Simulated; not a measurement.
ThIr2:

```xyz
6
Lattice="0.0000 3.8210 3.8210 3.8210 0.0000 3.8210 3.8210 3.8210 0.0000" Properties=species:S:1:pos:R:3 pbc="T T T"
Th    5.7315    5.7315    5.7315
Th    3.8210    3.8210    3.8210
Ir    2.8658    0.9553    2.8658
Ir    2.8658    2.8658    0.9553
Ir    0.9553    2.8658    2.8658
Ir    0.9553    0.9553    0.9553
```

Program: an electronic-structure code. Alike in all runs: potentials or basis built-in PAW; cell as given; k mesh 5 × 5 × 5; smearing fermi-dirac 0.05 eV.

Q: Order these runs on this cell by their pressure, lowest first.
A. level r2SCAN+U; spin off; U Ir d U = 2 eV, Th f U = 2 eV; cutoff (eV) 500; hubbard projectors ortho-atomic (the default); double counting fll (the default)
B. level r2SCAN; spin off; cutoff (eV) 500
C. level r2SCAN+U; spin off; U Ir d U = 5 eV, Th f U = 5 eV; cutoff (eV) 500; hubbard projectors ortho-atomic (the default); double counting fll (the default)
D. level LDA; spin SOC, no magnetisation; cutoff (eV) 420; points for each segment of the path 14
E. level r2SCAN+U; spin off; U Ir d U = 8 eV, Th f U = 8 eV; cutoff (eV) 500; hubbard projectors ortho-atomic (the default); double counting fll (the default)

A: D (-5.5 GPa), B (3.0 GPa), A (5.7 GPa), C (9.8 GPa), E (13.9 GPa).

Caveats: the PAW data sets come from PBE, with cores solved anew for the run's functional, which leaves a small shift of forces and pressure; the magnetic or orbital state may not be the lowest (some runs); the density of states is complete only up to the lowest level of the last band computed (some runs); U without spin polarisation on a metal has little footing (some runs); the U is typed as a test and isn't derived for this compound (some runs).

Not every run made on this cell is shown here.

Time and hardware: 5 timed runs behind this (inputs of 6 atoms) needed 13 s to 13 min of wall time each (median 14 s), on 2 threads of AMD EPYC 7571 or Arm Neoverse V1. Among them: LDA band structure with spin-orbit coupling, 13 min. Launch command: `dft run input.yaml --threads 2 --pin off --max-ram 5632MiB --backend cpu --events-out ev --progress --plain --runs-dir out`. The hosts were shared with other jobs. The program was a development build.
